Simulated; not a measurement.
# NiCl2: the cost of one run

Computed with an electronic-structure code (DFT, PAW plane waves, r2scan, unless a step's input says otherwise).

The COD entry's cell or inner coordinates are ideal or old and differ from later refinements, so a difference from it is no clean test against experiment.

## Step 1: Starting point

Symmetry: R-3m, No. 166, trigonal system. Conventional cell: a = 3.543 Å, b = 3.543 Å, c = 17.335 Å, α = 90.00°, β = 90.00°, γ = 120.00°. Ni (site symmetry -3m) is surrounded by 6 Cl at 2.50 Å. Around Cl (site symmetry 3m) lie 3 Ni at 2.50 Å.

Coordinates:

```cif
data_structure
_symmetry_space_group_name_H-M 'R-3m:H'
_symmetry_Int_Tables_number 166
_cell_length_a 3.5430
_cell_length_b 3.5430
_cell_length_c 17.3350
_cell_angle_alpha 90.000
_cell_angle_beta 90.000
_cell_angle_gamma 120.000
_cell_volume 188.45
loop_
_atom_site_label
_atom_site_type_symbol
_atom_site_symmetry_multiplicity
_atom_site_Wyckoff_symbol
_atom_site_fract_x
_atom_site_fract_y
_atom_site_fract_z
_atom_site_occupancy
Ni1 Ni 3 a 0.00000 0.00000 0.00000 1
Cl1 Cl 6 c 0.33333 0.66667 0.91667 1
```

## Step 2: A run

The input, input.yaml:

```yaml
crystal:
  lattice:
    - [1.7715, 1.022776, 5.77833333]
    - [-1.7715, 1.022776, 5.77833333]
    - [0.0, -4.09110401, 11.55666667]
  atoms:
    - { symbol: Ni, position: [0.0, 0.0, 0.0], spin: 2.0 }
    - { symbol: Cl, position: [0.25, 0.25, 0.125] }
    - { symbol: Cl, position: [0.75, 0.75, 0.375] }
    - { symbol: Ni, position: [0.0, 0.0, 0.5], spin: 2.0 }
    - { symbol: Cl, position: [0.25, 0.25, 0.625] }
    - { symbol: Cl, position: [0.75, 0.75, 0.875] }
  symmetry: { tolerance: 0.0003 }
hamiltonian:
  xc: r2scan
  pseudopotentials: { kind: paw, paw: { folder: soft_1 } }
basis:
  ecutwfc: 500
magnetization:
  spin_polarized: true
scf:
  occupations: { method: fermi_dirac, width: 0.05 }
kpoints:
  mp_grid: { grid: [7, 7, 4], shift: [0, 0, 0] }
output:
  forces: true
  stress: true
  eigenvalues: true
```

Run with:

```
$ dft run input.yaml --threads 2 --pin off --max-ram 5632MiB --backend cpu --events-out ev --progress --plain --runs-dir out
```

Q: Estimate wall time and peak memory on 2 threads of Intel Xeon Platinum 8259CL at 2.50GHz (Skylake/Cascade Lake), shared host.

About 84 s, with a peak of 1 GiB.
